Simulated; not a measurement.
MnNi3:

```
Ni Mn
1.0
     3.59300    0.00000    0.00000
     0.00000    3.59300    0.00000
     0.00000    0.00000    3.59300
Ni Mn
3 1
Direct
  0.50000 0.50000 0.00000
  0.50000 0.00000 0.50000
  0.00000 0.50000 0.50000
  0.00000 0.00000 0.00000
```

* Program: an electronic-structure code
* Task: single point
* Functional: PBEsol
* Potentials or basis: built-in PAW
* Cutoff: 420 eV (not typed: the program's choice for these potentials)
* k mesh: 7 × 7 × 7
* Occupations: fermi-dirac, width 0.05 eV
* Spin: collinear spin, ferromagnetic start
* Starting moments: [1.0, 1.0, 1.0, 4.0] μB

On this cell: pressure -13.0 GPa; largest force zero by symmetry; net moment 4.81 μB per cell; site moments Ni +0.56; Mn +3.17 μB; band gap on the k mesh none (metal or under the smearing width).

The same run follows on a disturbed copy (atoms moved at random, drawn with an rms of 0.05 Å):

```xyz
4
Lattice="3.5930 0.0000 0.0000 0.0000 3.5930 0.0000 0.0000 0.0000 3.5930" Properties=species:S:1:pos:R:3 pbc="T T T"
Ni    1.8055    1.7985    0.0116
Ni    1.7945    0.0408    1.7695
Ni   -0.0387    1.7986    1.7828
Mn   -0.0044    0.0045    0.0123
```

**Question.** What does the disturbed cell give?

**Answer.** The energy (extrapolated to zero smearing) moves by +5.2 meV/atom; pressure -12.8 GPa; largest force 0.433 eV/Å; net moment 4.82 μB per cell; site moments Ni +0.56; Mn +3.16 μB; band gap on the k mesh none (metal or under the smearing width).

Forces on the atoms (eV/Å):
```
Ni  -0.225  0.148 -0.229
Ni  -0.130 -0.297  0.287
Ni   0.319  0.147  0.170
Mn   0.036  0.002 -0.228
```

Stress tensor (GPa, compression positive):
```
-12.74   0.11   0.10
  0.11 -12.76  -0.12
  0.10  -0.12 -12.75
```

Caveats: the PAW data sets come from PBE, with cores solved anew for the run's functional, which leaves a small shift of forces and pressure.

Run times: of two timed runs behind this (PBEsol single point; inputs of 4 atoms), the shorter took 7.9 s of wall time and the longer 1.8 min, on one thread of Intel Xeon at 2.3 GHz. Launch command: `dft run input.yaml --threads 1 --pin off --max-ram 3584MiB --backend cpu --events-out ev --progress --plain --runs-dir out`. The hosts were shared, and the program was a development build.
